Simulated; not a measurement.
Compressing LiPb: a fit and a missing row

LiPb, Pm-3m, a = 3.515 Å. The structure is a COD entry; whether it is the stable form wasn't checked. The program: PBEsol, PAW, 420 eV, Γ-centred 12×12×12 mesh on 2 atoms, Gaussian smearing 0.10 eV; no spin polarisation. Shape and atoms are relaxed at each volume; pressure is positive in compression.

| V (Å³/atom) | P (GPa) |
| --- | --- |
| 20.405 | ? |
| 21.056 | 1.20 |
| 21.707 | 0.01 |
| 22.359 | -0.99 |
| 23.010 | -1.85 |

Task: Take V0 = 21.707 Å³/atom, count pressures from its P0 = 0.01 GPa, fit the third-order Birch–Murnaghan form to the other rows, and predict the missing pressure.

Result: With the Eulerian strain f = ½[(V0/V)^(2/3) − 1] and y = (P − P0)/[3f(1 + 2f)^(5/2)], the form is the line y = B0 + 1.5 B0 (B0′ − 4) f. Rows (f, y): 0.01025, 36.8; -0.00977, 35.8; -0.01906, 35.8. Means f = -0.006193, y = 36.133; Σ(Δf)² = 0.0004487, ΣΔfΔy = 0.01644; the slope is their ratio. y = 36.36 + 36.64 f GPa, so B0 = 36.4 GPa and B0′ = 4 + 2 × (36.64)/(3 × 36.36) = 4.67. At V = 20.405, f = 0.02105, y = 37.13 and P = 2.61 GPa. The run gave 2.59 GPa, so the fit is 0.02 GPa too high, a small miss on the scale of the series. The form still works here, 33 % of the fitted range beyond its end.

Spin–orbit coupling is left out, which can shift energies with elements as heavy as these.

Wall time of the runs with 2 atoms in the input, where recorded: PBEsol fixed-volume relaxation (4 runs), 20 to 22 s each on one thread of Arm Neoverse N1; PBEsol cell relaxation, 29 s on one thread of Arm Neoverse V1. Each time covers all that its run computed. The hosts were shared, and the program was a development build.
